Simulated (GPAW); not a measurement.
# MgB2 (P6/mmm) in GPAW: further runs

One crystal, MgB2, is run at these levels: RPBE+D3(BJ), RPBE+D4, PBE; tasks: relaxation of cell and atoms, single point.

Program: GPAW 26.7.0. These are calculated values, not measurements. Logs are shortened: lines on timing, memory, paths and dates and some standing lists are left out, and cuts for length are marked. The log counts tension as positive stress, the text compression.

## (1) The crystal as given

It takes space group P6/mmm (No. 191, hexagonal). Conventional cell: a = 3.085 Å, b = 3.085 Å, c = 3.523 Å, α = 90.00°, β = 90.00°, γ = 120.00°. Mg (site symmetry 6/mmm) has 12 B at 2.51 Å as nearest neighbours. B (site symmetry -6m2) has 3 B at 1.78 Å as nearest neighbours.

## (2) Relaxation of cell and atoms, RPBE+D3(BJ)

The input, run.py:

```python
from ase.calculators.mixing import SumCalculator
from ase.filters import FrechetCellFilter
from ase.io import read, write
from ase.optimize import LBFGS
from dftd3.ase import DFTD3
from gpaw import GPAW, PW

atoms = read('POSCAR')

calc = GPAW(mode=PW(800),
            xc='RPBE',
            kpts={'size': (10, 10, 8), 'gamma': True},
            occupations={'name': 'fermi-dirac', 'width': 0.05},
            nbands=17,
            convergence={'density': 1e-05, 'forces': 0.0001},
            maxiter=150,
            txt='gpaw.txt')
atoms.calc = SumCalculator([calc, DFTD3(method='rpbe', damping='d3bj')])
opt = LBFGS(FrechetCellFilter(atoms), trajectory='relax.traj', logfile='-')
done = opt.run(fmax=0.02, steps=40)
calc.write('gs.gpw')
write('result.traj', atoms)
print('Converged:', done)
print('Cell:', atoms.cell.cellpar().round(4))
print('Volume:', round(atoms.get_volume(), 4))
print(atoms.get_scaled_positions().round(5))
```

The input, POSCAR:

```
MgB2
1.0
    3.0850000000      0.0000000000      0.0000000000
   -1.5425000000      2.6716883707      0.0000000000
    0.0000000000      0.0000000000      3.5230000000
Mg B
1 2
Direct
    0.0000000000      0.0000000000      0.0000000000
    0.6666666667      0.3333333333      0.5000000000
    0.3333333333      0.6666666667      0.5000000000
```

Potentials or basis: the program's PAW data sets (release 1.2.1) made for this functional, pw.

Command:

```console
OMP_NUM_THREADS=1 python run.py
```

gpaw.txt:

```text
__  _  _
 | _ |_)|_||  |
 |__||  | ||/\| - 26.7.0

Input parameters:
  mode=PW(ecut=800.0),
  convergence={'density': 1e-05, 'forces': 0.0001},
  kpts=MonkhorstPack(size=(10, 10, 8), gamma=True),
  maxiter=150,
  nbands=17,
  occupations=Occupations(name='fermi-dirac', width=0.05),
  xc=XC(name='RPBE')

Diagonalizing LCAO Hamiltonian
Converting LCAO to pw mode

         B  B

       Mg

Atoms  # Å, Bohr magnetons
|   | symbol |         x |        y |        z |    initial magnetic moments |
|---|--------|-----------|----------|----------|-----------------------------|
| 0 |     Mg |  0.000000 | 0.000000 | 0.000000 | ( 0.0000,  0.0000,  0.0000) |
| 1 |      B |  1.542500 | 0.890563 | 1.761500 | ( 0.0000,  0.0000,  0.0000) |
| 2 |      B | -0.000000 | 1.781126 | 1.761500 | ( 0.0000,  0.0000,  0.0000) |

Unit cell  # Å
| periodic |         x |        y |        z |  lengths |     angles |
|----------|-----------|----------|----------|----------|------------|
|      yes |  3.085000 | 0.000000 | 0.000000 | 3.085000 |  90.000000 |
|      yes | -1.542500 | 2.671688 | 0.000000 | 3.085000 |  90.000000 |
|      yes |  0.000000 | 0.000000 | 3.523000 | 3.523000 | 120.000000 |

Number of symmetries: 24
Symmetry operations  # r_c * U_cc + t_c -> r_c
|    | kind |            matrix            |
|----|------|------------------------------|
|  0 |  σ   |  1, 1, 0,  0,-1, 0,  0, 0, 1 |
|  1 |  C2  |  1, 1, 0,  0,-1, 0,  0, 0,-1 |
|  2 |  C6  |  1, 1, 0, -1, 0, 0,  0, 0, 1 |
|  3 |  S6  |  1, 1, 0, -1, 0, 0,  0, 0,-1 |
|  4 |  E   |  1, 0, 0,  0, 1, 0,  0, 0, 1 |
|  5 |  σ   |  1, 0, 0,  0, 1, 0,  0, 0,-1 |
|  6 |  σ   |  1, 0, 0, -1,-1, 0,  0, 0, 1 |
|  7 |  C2  |  1, 0, 0, -1,-1, 0,  0, 0,-1 |
|  8 |  σ   |  0, 1, 0,  1, 0, 0,  0, 0, 1 |
[... 203 lines left out ...]
Stress tensor  # eV/Ang^3
|         x |         y |         z |
|-----------|-----------|-----------|
| -0.014713 | -0.000000 |  0.000000 |
| -0.000000 | -0.014713 |  0.000000 |
|  0.000000 |  0.000000 | -0.011674 |

Forces  # eV/Ang
|       x |        y |       z |
|---------|----------|---------|
| 0.00000 | -0.00000 | 0.00000 |  # Mg   0
| 0.00000 |  0.00000 | 0.00000 |  # B    1
| 0.00000 |  0.00000 | 0.00000 |  # B    2

Interpolating wave functions to new cell

         B  B

       Mg

Atoms  # Å, Bohr magnetons
|   | symbol |         x |         y |         z |    initial magnetic moments |
|---|--------|-----------|-----------|-----------|-----------------------------|
| 0 |     Mg | -0.000000 | -0.000000 | -0.000000 | ( 0.0000,  0.0000,  0.0000) |
| 1 |      B |  1.533547 |  0.885394 |  1.751580 | ( 0.0000,  0.0000,  0.0000) |
| 2 |      B | -0.000000 |  1.770788 |  1.751580 | ( 0.0000,  0.0000,  0.0000) |

Unit cell  # Å
| periodic |         x |         y |         z |  lengths |     angles |
|----------|-----------|-----------|-----------|----------|------------|
|      yes |  3.067094 | -0.000000 | -0.000000 | 3.067094 |  90.000000 |
|      yes | -1.533547 |  2.656182 |  0.000000 | 3.067094 |  90.000000 |
|      yes | -0.000000 | -0.000000 |  3.503161 | 3.503161 | 120.000000 |
[... 215 lines left out ...]
Stress tensor  # eV/Ang^3
|         x |         y |         z |
|-----------|-----------|-----------|
| -0.034249 | -0.000000 |  0.000000 |
| -0.000000 | -0.034249 |  0.000000 |
|  0.000000 |  0.000000 | -0.024540 |

Forces  # eV/Ang
|        x |        y |       z |
|----------|----------|---------|
|  0.00000 |  0.00000 | 0.00000 |  # Mg   0
| -0.00000 | -0.00000 | 0.00000 |  # B    1
|  0.00000 |  0.00000 | 0.00000 |  # B    2

Interpolating wave functions to new cell
[... 234 lines left out ...]
Stress tensor  # eV/Ang^3
|         x |         y |         z |
|-----------|-----------|-----------|
| -0.212560 | -0.000000 |  0.000000 |
| -0.000000 | -0.212560 |  0.000000 |
|  0.000000 |  0.000000 | -0.149895 |

Forces  # eV/Ang
|        x |        y |       z |
|----------|----------|---------|
|  0.00000 |  0.00000 | 0.00000 |  # Mg   0
|  0.00000 |  0.00000 | 0.00000 |  # B    1
| -0.00000 | -0.00000 | 0.00000 |  # B    2

Interpolating wave functions to new cell
[... 233 lines left out ...]
Stress tensor  # eV/Ang^3
|         x |         y |         z |
|-----------|-----------|-----------|
| -0.189487 | -0.000000 |  0.000000 |
| -0.000000 | -0.189487 |  0.000000 |
|  0.000000 |  0.000000 | -0.135762 |

Forces  # eV/Ang
|        x |        y |       z |
|----------|----------|---------|
| -0.00000 |  0.00000 | 0.00000 |  # Mg   0
| -0.00000 |  0.00000 | 0.00000 |  # B    1
| -0.00000 | -0.00000 | 0.00000 |  # B    2

Interpolating wave functions to new cell
[... 232 lines left out ...]
Stress tensor  # eV/Ang^3
|         x |         y |         z |
|-----------|-----------|-----------|
| -0.184765 | -0.000000 |  0.000000 |
| -0.000000 | -0.184765 |  0.000000 |
|  0.000000 |  0.000000 | -0.135795 |

Forces  # eV/Ang
|       x |        y |       z |
|---------|----------|---------|
| 0.00000 |  0.00000 | 0.00000 |  # Mg   0
| 0.00000 | -0.00000 | 0.00000 |  # B    1
| 0.00000 |  0.00000 | 0.00000 |  # B    2

Interpolating wave functions to new cell
[... 233 lines left out ...]
Stress tensor  # eV/Ang^3
|         x |         y |         z |
|-----------|-----------|-----------|
| -0.165569 | -0.000000 |  0.000000 |
| -0.000000 | -0.165569 |  0.000000 |
|  0.000000 |  0.000000 | -0.154734 |

Forces  # eV/Ang
|       x |        y |       z |
|---------|----------|---------|
| 0.00000 | -0.00000 | 0.00000 |  # Mg   0
| 0.00000 | -0.00000 | 0.00000 |  # B    1
| 0.00000 |  0.00000 | 0.00000 |  # B    2

Interpolating wave functions to new cell
[... 232 lines left out ...]
Stress tensor  # eV/Ang^3
|         x |         y |         z |
|-----------|-----------|-----------|
| -0.171750 | -0.000000 | -0.000000 |
| -0.000000 | -0.171750 | -0.000000 |
|  0.000000 |  0.000000 | -0.163777 |

Forces  # eV/Ang
|        x |        y |       z |
|----------|----------|---------|
|  0.00000 |  0.00000 | 0.00000 |  # Mg   0
|  0.00000 |  0.00000 | 0.00000 |  # B    1
| -0.00000 | -0.00000 | 0.00000 |  # B    2

Interpolating wave functions to new cell
[... 232 lines left out ...]
Stress tensor  # eV/Ang^3
|         x |         y |         z |
|-----------|-----------|-----------|
| -0.178035 | -0.000000 |  0.000000 |
| -0.000000 | -0.178035 |  0.000000 |
|  0.000000 |  0.000000 | -0.168785 |

Forces  # eV/Ang
|        x |        y |       z |
|----------|----------|---------|
| -0.00000 |  0.00000 | 0.00000 |  # Mg   0
|  0.00000 | -0.00000 | 0.00000 |  # B    1
| -0.00000 |  0.00000 | 0.00000 |  # B    2

# Writing to gs.gpw (mode='')
```

stdout:

```text
Step          Energy          fmax
LBFGS:    0      -18.023129        1.222417
LBFGS:    1      -18.081383        1.079038
LBFGS:    2      -18.259978        0.276182
LBFGS:    3      -18.264291        0.260510
LBFGS:    4      -18.266144        0.257039
LBFGS:    5      -18.274689        0.097735
LBFGS:    6      -18.275585        0.040554
LBFGS:    7      -18.275636        0.002570
Converged: True
Cell: [  2.9751   2.9751   3.3017  90.      90.     120.    ]
Volume: 25.3096
[[0.      0.      0.     ]
 [0.66667 0.33333 0.5    ]
 [0.33333 0.66667 0.5    ]]
```

Run time: 2.6 min. Hardware: 1 thread of Intel Xeon at 2.70GHz, shared host; peak memory 0.33 GiB.

Results:

```yaml
Free_energy: -18.2783 eV
Relaxed_volume: 8.44 Å³/atom
Relaxed_cell: a = 2.975 Å, b = 2.975 Å, c = 3.302 Å, α = 90.00°, β = 90.00°, γ = 120.00°
Space_group_after_relaxing_to_0.05_Å: P6/mmm (No. 191)
Energy_gained_by_relaxing: 84.2 meV/atom
Ionic_steps: 8
Pressure_after_relaxing: 0.0 GPa
Band_gap_on_the_k_mesh: none (metal or under the smearing width)
Dispersion_energy_per_atom: -1.391 eV
```

Step by step:
| step | energy change (eV) | largest force (eV/Å) | pressure (GPa) | volume (Å³) |
| --- | --- | --- | --- | --- |
| 1 | 0.0000 | 0.0000 | -20.03 | 29.04 |
| 2 | -0.0583 | 0.0000 | -17.91 | 28.54 |
| 3 | -0.2368 | 0.0000 | 2.44 | 25.17 |
| 4 | -0.2412 | 0.0000 | -0.17 | 25.50 |
| 5 | -0.2430 | 0.0000 | -0.60 | 25.54 |
| 6 | -0.2516 | 0.0000 | -1.62 | 25.54 |
| 7 | -0.2525 | 0.0000 | -0.72 | 25.41 |
| 8 | -0.2525 | 0.0000 | 0.03 | 25.31 |

Final structure:
```
Mg B
1.0
     2.97513    0.00000    0.00000
    -1.48757    2.57654    0.00000
     0.00000    0.00000    3.30173
Mg B
1 2
Direct
  0.00000 0.00000 0.00000
  0.66667 0.33333 0.50000
  0.33333 0.66667 0.50000
```

Levels at points of the mesh, in eV from the Fermi level:
```tsv
k point	band 6	band 7	band 8	band 9	band 10	band 11
(0.00, 0.00, 0.00)	-2.93	0.26	0.26	2.43	6.57	6.57
(0.00, 0.00, 0.50)	-8.07	0.77	0.77	6.87	6.87	8.41
(0.50, 0.50, 0.00)	-8.53	-2.50	0.32	3.56	3.92	6.37
(0.50, 0.50, 0.50)	-7.43	-4.01	-2.16	-1.46	6.36	9.62
```

Caveat: the real-space grid changes only in steps as the cell moves; the volume moved by -13 % from the deposited cell, more than functionals usually miss; pairwise dispersion overbinds metals, which lowers pressure and volume.

## (3) Relaxation of cell and atoms, RPBE+D4

run.py, as its differences from that of step 2:

```diff
@@ -1,9 +1,17 @@
+from ase import Atoms
 from ase.calculators.mixing import SumCalculator
 from ase.filters import FrechetCellFilter
-from ase.io import read, write
+from ase.io import write
 from ase.optimize import LBFGS
-from dftd3.ase import DFTD3
+from dftd4.ase import DFTD4
 from gpaw import GPAW, PW
 
-atoms = read('POSCAR')
+atoms = Atoms(['Mg', 'B', 'B'],
+              cell=[[3.085, 0.0, 0.0],
+                    [-1.5425, 2.6716883707, 0.0],
+                    [0.0, 0.0, 3.523]],
+              scaled_positions=[[0.0, 0.0, 0.0],
+                                [0.6666666667, 0.3333333333, 0.5],
+                                [0.3333333333, 0.6666666667, 0.5]],
+              pbc=True)
 
@@ -17,3 +25,3 @@
             txt='gpaw.txt')
-atoms.calc = SumCalculator([calc, DFTD3(method='rpbe', damping='d3bj')])
+atoms.calc = SumCalculator([calc, DFTD4(method='rpbe')])
 opt = LBFGS(FrechetCellFilter(atoms), trajectory='relax.traj', logfile='-')
```

Potentials or basis: the program's PAW data sets (release 1.2.1) made for this functional, pw.

Command:

```console
OMP_NUM_THREADS=1 python run.py
```

It took 5 min on 1 thread of Intel Xeon at 2.70GHz, shared host; peak memory 0.39 GiB.

The run converged. Its results:

```
Free energy                            : -15.8620 eV
Relaxed volume                         : 9.24 Å³/atom
Relaxed cell                           : a = 3.055 Å, b = 3.055 Å, c = 3.428 Å, α = 90.00°, β = 90.00°, γ = 120.00°
Space group after relaxing (to 0.05 Å) : P6/mmm (No. 191)
Energy gained by relaxing              : 9.8 meV/atom
Ionic steps                            : 6
Pressure after relaxing                : -0.3 GPa
Band gap on the k mesh                 : none (metal or under the smearing width)
Dispersion energy per atom             : -0.494 eV
```

Step by step:
```tsv
step	energy change (eV)	largest force (eV/Å)	pressure (GPa)	volume (Å³)
1	0.0000	0.0000	-6.44	29.04
2	-0.0060	0.0000	-5.70	28.88
3	-0.0260	0.0000	0.44	27.69
4	-0.0265	0.0000	0.23	27.72
5	-0.0290	0.0000	-0.52	27.77
6	-0.0293	0.0000	-0.28	27.71
```

Final structure:
```
CELL_PARAMETERS angstrom
3.05517 0.00001 0.00000
-1.52758 2.64586 0.00000
0.00000 0.00000 3.42761
ATOMIC_POSITIONS crystal
Mg 0.00000 0.00000 0.00000
B 0.66667 0.33333 0.50000
B 0.33333 0.66667 0.50000
```

Levels at points of the mesh, in eV from the Fermi level:
| k point | band 6 | band 7 | band 8 | band 9 | band 10 | band 11 |
| --- | --- | --- | --- | --- | --- | --- |
| (0.00, 0.00, 0.00) | -2.89 | 0.26 | 0.26 | 2.03 | 6.29 | 6.29 |
| (0.00, 0.00, 0.50) | -7.64 | 0.70 | 0.70 | 6.62 | 6.62 | 7.99 |
| (0.50, 0.00, 0.00) | -8.11 | -2.34 | 0.26 | 3.25 | 3.79 | 5.75 |
| (0.50, 0.00, 0.50) | -7.12 | -3.75 | -2.02 | -1.37 | 5.80 | 9.08 |
| (0.50, 0.50, 0.00) | -8.11 | -2.34 | 0.26 | 3.25 | 3.79 | 5.75 |
| (0.50, 0.50, 0.50) | -7.12 | -3.75 | -2.02 | -1.37 | 5.80 | 9.08 |

Caveat: the real-space grid changes only in steps as the cell moves; pairwise dispersion overbinds metals, which lowers pressure and volume.

## (4) Single point, PBE

The input, run.py:

```python
from ase import Atoms
from ase.dft.bandgap import bandgap
from ase.io import write
from ase.units import GPa
from gpaw import GPAW, PW

atoms = Atoms(['Mg', 'B', 'B'],
              cell=[[3.085, 0.0, 0.0],
                    [-1.5425, 2.6716883707, 0.0],
                    [0.0, 0.0, 3.523]],
              scaled_positions=[[0.0, 0.0, 0.0],
                                [0.6666666667, 0.3333333333, 0.5],
                                [0.3333333333, 0.6666666667, 0.5]],
              pbc=True)

calc = GPAW(mode=PW(800),
            xc='PBE',
            kpts={'size': (10, 10, 8), 'gamma': True},
            occupations={'name': 'methfessel-paxton', 'order': 0, 'width': 0.02},
            nbands=17,
            convergence={'density': 1e-05, 'energy': 1e-05},
            maxiter=150,
            txt='gpaw.txt')
atoms.calc = calc
energy = atoms.get_potential_energy()
forces = atoms.get_forces()
stress = atoms.get_stress()
calc.write('gs.gpw')
write('result.traj', atoms)
print(f'Energy: {energy:.6f} eV')
print('Forces (eV/A):')
print(forces.round(4))
print('Stress (GPa):', (stress / GPa).round(3))
print('Fermi level:', round(calc.get_fermi_level(), 4), 'eV')
print(f'Gap: {bandgap(calc)[0]:.4f} eV, direct: {bandgap(calc, direct=True)[0]:.4f} eV')
```

Potentials or basis: GPAW PAW data sets (gpaw-data 1.2.1), pw.

Command:

```console
OMP_NUM_THREADS=1 python run.py
```

gpaw.txt:

```text
__  _  _
 | _ |_)|_||  |
 |__||  | ||/\| - 26.7.0

Input parameters:
  mode=PW(ecut=800.0),
  convergence={'density': 1e-05, 'energy': 1e-05},
  kpts=MonkhorstPack(size=(10, 10, 8), gamma=True),
  maxiter=150,
  nbands=17,
  occupations=Occupations(name='methfessel-paxton', order=0, width=0.02),
  xc=XC(name='PBE')

Diagonalizing LCAO Hamiltonian
Converting LCAO to pw mode

         B  B

       Mg

Atoms  # Å, Bohr magnetons
|   | symbol |         x |        y |        z |    initial magnetic moments |
|---|--------|-----------|----------|----------|-----------------------------|
| 0 |     Mg |  0.000000 | 0.000000 | 0.000000 | ( 0.0000,  0.0000,  0.0000) |
| 1 |      B |  1.542500 | 0.890563 | 1.761500 | ( 0.0000,  0.0000,  0.0000) |
| 2 |      B | -0.000000 | 1.781126 | 1.761500 | ( 0.0000,  0.0000,  0.0000) |

Unit cell  # Å
| periodic |         x |        y |        z |  lengths |     angles |
|----------|-----------|----------|----------|----------|------------|
|      yes |  3.085000 | 0.000000 | 0.000000 | 3.085000 |  90.000000 |
[... 185 lines left out ...]
  Entropy:          -0.000193
  Spinorbit:         0.000000
  ----------------------------
  Free energy:     -15.424974
  Extrapolated:    -15.424878

dipole moment: (-2.215117, -3.836695, -5.059227)  # |e|*Ang

Fermi level: 7.246
Eigenvalues  # (at kpt = [0.000, 0.000, 0.000])
| band index |      eig [eV] | occ [0-2] |
|------------|---------------|-----------|
|          0 |       -68.093 |     2.000 |
|          1 |       -34.866 |     2.000 |
|          2 |       -34.866 |     2.000 |
|          3 |       -34.850 |     2.000 |
|          4 |        -5.193 |     2.000 |
|          5 |         4.281 |     2.000 |
|          6 |         7.581 |     0.000 |
|          7 |         7.581 |     0.000 |
|          8 |         8.864 |     0.000 |
|          9 |        13.519 |     0.000 |
|         10 |        13.519 |     0.000 |
|         11 |        15.281 |     0.000 |
|         12 |        17.144 |     0.000 |
|         13 |        19.904 |     0.000 |
|        ... |               |           |
|         16 |        26.289 |     0.000 |

No gap
No difference between direct/indirect transitions

Forces  # eV/Ang
|       x |        y |       z |
|---------|----------|---------|
| 0.00000 | -0.00000 | 0.00000 |  # Mg   0
| 0.00000 |  0.00000 | 0.00000 |  # B    1
| 0.00000 |  0.00000 | 0.00000 |  # B    2

Stress tensor  # eV/Ang^3
|         x |        y |        z |
|-----------|----------|----------|
|  0.005227 | 0.000000 | 0.000000 |
| -0.000000 | 0.005227 | 0.000000 |
|  0.000000 | 0.000000 | 0.010631 |

# Writing to gs.gpw (mode='')
```

stdout:

```text
Energy: -15.424878 eV
Forces (eV/A):
[[ 0. -0.  0.]
 [ 0.  0.  0.]
 [ 0.  0.  0.]]
Stress (GPa): [0.837 0.837 1.703 0.    0.    0.   ]
Fermi level: 7.2464 eV
Gap: 0.0000 eV, direct: 0.0000 eV
```

Run time: 36 s. Hardware: 1 thread of Intel Xeon at 2.70GHz, shared host; peak memory 0.19 GiB.

What came out:

```yaml
Free_energy: -15.4250 eV
Pressure: -1.1 GPa
Band_gap_on_the_k_mesh: none (metal or under the smearing width)
```

Stress tensor (GPa, compression positive):
```
-0.84  0.00  0.00
 0.00 -0.84  0.00
 0.00  0.00 -1.70
```

## (5) Overview

```csv
task,level,potentials or basis,cell,smearing,optimizer,fmax,max steps,convergence,gap on the mesh (eV),pressure (GPa),relaxed volume (Å³/atom)
relaxation of cell and atoms,RPBE+D3(BJ),"the program's PAW data sets (release 1.2.1) made for this functional, pw",relaxed,fermi-dirac 0.05 eV,LBFGS,0.02 eV/Å,40,density=1e-05 forces=0.0001,none,0.0,8.44
relaxation of cell and atoms,RPBE+D4,"the program's PAW data sets (release 1.2.1) made for this functional, pw",relaxed,fermi-dirac 0.05 eV,LBFGS,0.02 eV/Å,40,density=1e-05 forces=0.0001,none,-0.3,9.24
single point,PBE,"GPAW PAW data sets (gpaw-data 1.2.1), pw",as given,gaussian 0.02 eV,-,-,-,-,none,-1.1,-
```

Alike in all rows: no spin polarisation; k mesh 10 × 10 × 8; cutoff (eV) 800.

Caveats: the real-space grid changes only in steps as the cell moves (some runs); pairwise dispersion overbinds metals, which lowers pressure and volume (some runs); the volume moved by -13 % from the deposited cell, more than functionals usually miss (some runs).

Absolute energies hang on the potentials; compare differences alone.
